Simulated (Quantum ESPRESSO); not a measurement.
Set up this calculation in Quantum ESPRESSO 7.5, as the native input.

```
Task                : single point
Functional          : PBE
Potentials or basis : SSSP 1.3 efficiency PBE
Cutoff              : 748 eV
Density cutoff      : 5987 eV
k mesh              : 10 × 10 × 10
Occupations         : fermi-dirac, width 0.05 eV
Spin                : no spin polarisation
Mixing beta         : 0.5
Most SCF iterations : 120
SCF threshold       : 6e-10 Ry
```

Crystal: Ti2C.

```
CELL_PARAMETERS angstrom
1.54070 0.88952 4.81377
-1.54070 0.88952 4.81377
0.00000 -1.77905 4.81377
ATOMIC_POSITIONS crystal
Ti 0.75055 0.74641 0.76767
Ti 0.26102 0.24911 0.22801
C 0.50743 0.50299 0.49578
```

The cell comes from a database or a generator and needn't be the stable form of this composition.

The cell isn't the ideal one: atoms moved at random, drawn with an rms of 0.05 Å.

The input as run:

pw.in

```
&CONTROL
  calculation = 'scf'
  prefix = 'pwscf'
  outdir = './tmp'
  pseudo_dir = './pseudo'
  tprnfor = .true.
  tstress = .true.
  disk_io = 'nowf'
/
&SYSTEM
  ibrav = 0
  nat = 3
  ntyp = 2
  ecutwfc = 55
  ecutrho = 440
  nbnd = 21
  occupations = 'smearing'
  smearing = 'fd'
  degauss = 0.00367493
/
&ELECTRONS
  conv_thr = 6d-10
  electron_maxstep = 120
  mixing_beta = 0.5
/
ATOMIC_SPECIES
Ti    47.8670 ti_pbe_v1.4.uspp.F.UPF
C     12.0110 C.pbe-n-kjpaw_psl.1.0.0.UPF
CELL_PARAMETERS angstrom
   1.5406981810    0.8895225095    4.8137698526
  -1.5406981810    0.8895225095    4.8137698526
   0.0000000000   -1.7790450191    4.8137698526
ATOMIC_POSITIONS crystal
Ti     0.7505540000    0.7464080000    0.7676750000
Ti     0.2610170000    0.2491110000    0.2280050000
C      0.5074300000    0.5029880000    0.4957780000
K_POINTS automatic
10 10 10 0 0 0
```

Potentials or basis: SSSP 1.3 efficiency PBE.

Command:

```bash
$ OMP_NUM_THREADS=1 pw.x -in pw.in > pw.out
```

Results of the run:

```
Pressure               : 0.8 GPa
Largest force          : 0.585 eV/Å
Band gap on the k mesh : none (metal or under the smearing width)
```

Run time: 15 min on 1 thread of Arm Neoverse V1 (shared host), peak memory 0.5 GiB.
